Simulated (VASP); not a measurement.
A run of VASP 6.6.1:

Contents of POSCAR:

```
HfS2
1.0
    3.6396641800      0.0000000000      0.0000000000
   -1.8198320900      3.1520416411      0.0000000000
    0.0000000000      0.0000000000      6.0555624700
Hf S
1 2
Direct
    0.0000000000      0.0000000000      0.0000000000
    0.3333333333      0.6666666667      0.2360479500
    0.6666666667      0.3333333333      0.7639520500
```

Contents of INCAR.step1:

```
SYSTEM = HfS2
  PREC = Accurate
  ENCUT = 520
  EDIFF = 1E-7
  ISMEAR = -1
  SIGMA = 0.05
  LREAL = .False.
  LASPH = .True.
  NELM = 80
  ALGO = Fast
  ISIF = 2
  LWAVE = .False.
  LCHARG = .True.
  MAGMOM = 0 0 0 0 0 0 0 0 0
  LORBIT = 11
  LSORBIT = .True.
  GGA_COMPAT = .False.
  LMAXMIX = 4
  GGA = CA
```

File KPOINTS.step1:

```
regular mesh
0
Gamma
  6 6 4
  0 0 0
```

The input INCAR.step2:

```
SYSTEM = HfS2
  PREC = Accurate
  ENCUT = 520
  EDIFF = 1E-7
  ISMEAR = 0
  SIGMA = 0.05
  LREAL = .False.
  LASPH = .True.
  NELM = 80
  ALGO = Fast
  ISIF = 2
  LWAVE = .False.
  LCHARG = .False.
  MAGMOM = 0 0 0 0 0 0 0 0 0
  LORBIT = 11
  LSORBIT = .True.
  GGA_COMPAT = .False.
  LMAXMIX = 4
  GGA = CA
  ICHARG = 11
```

File KPOINTS.step2:

```
path GMKGALHA,LM,KH
20
line-mode
reciprocal
 0.0000000000  0.0000000000  0.0000000000  G
 0.5000000000  0.0000000000  0.0000000000  M

 0.5000000000  0.0000000000  0.0000000000  M
 0.3333333333  0.3333333333  0.0000000000  K

 0.3333333333  0.3333333333  0.0000000000  K
 0.0000000000  0.0000000000  0.0000000000  G

 0.0000000000  0.0000000000  0.0000000000  G
 0.0000000000  0.0000000000  0.5000000000  A

 0.0000000000  0.0000000000  0.5000000000  A
 0.5000000000  0.0000000000  0.5000000000  L

 0.5000000000  0.0000000000  0.5000000000  L
 0.3333333333  0.3333333333  0.5000000000  H

 0.3333333333  0.3333333333  0.5000000000  H
 0.0000000000  0.0000000000  0.5000000000  A

 0.5000000000  0.0000000000  0.5000000000  L
 0.5000000000  0.0000000000  0.0000000000  M

 0.3333333333  0.3333333333  0.0000000000  K
 0.3333333333  0.3333333333  0.5000000000  H
```

Potentials or basis: VASP PAW LDA potentials, release 64 (Hf_pv, S).

Launch:

```sh
$ cat potpaw_LDA.64/Hf_pv/POTCAR potpaw_LDA.64/S/POTCAR > POTCAR
$ cp INCAR.step1 INCAR
$ cp KPOINTS.step1 KPOINTS
$ mpirun -np 1 vasp_ncl > vasp.out
$ cp INCAR.step2 INCAR
$ cp KPOINTS.step2 KPOINTS
$ mpirun -np 1 vasp_ncl > vasp.out
```

Hardware: 1 thread of Intel(R) Xeon(R) Platinum 8488C (Sapphire Rapids), on a shared host.

Task: How long does it take, and how much memory?

Result: It took 13 min on 1 thread of Intel(R) Xeon(R) Platinum 8488C (Sapphire Rapids) (shared host), peak memory 0.61 GiB. Counts: scf iterations 10, k points 180.
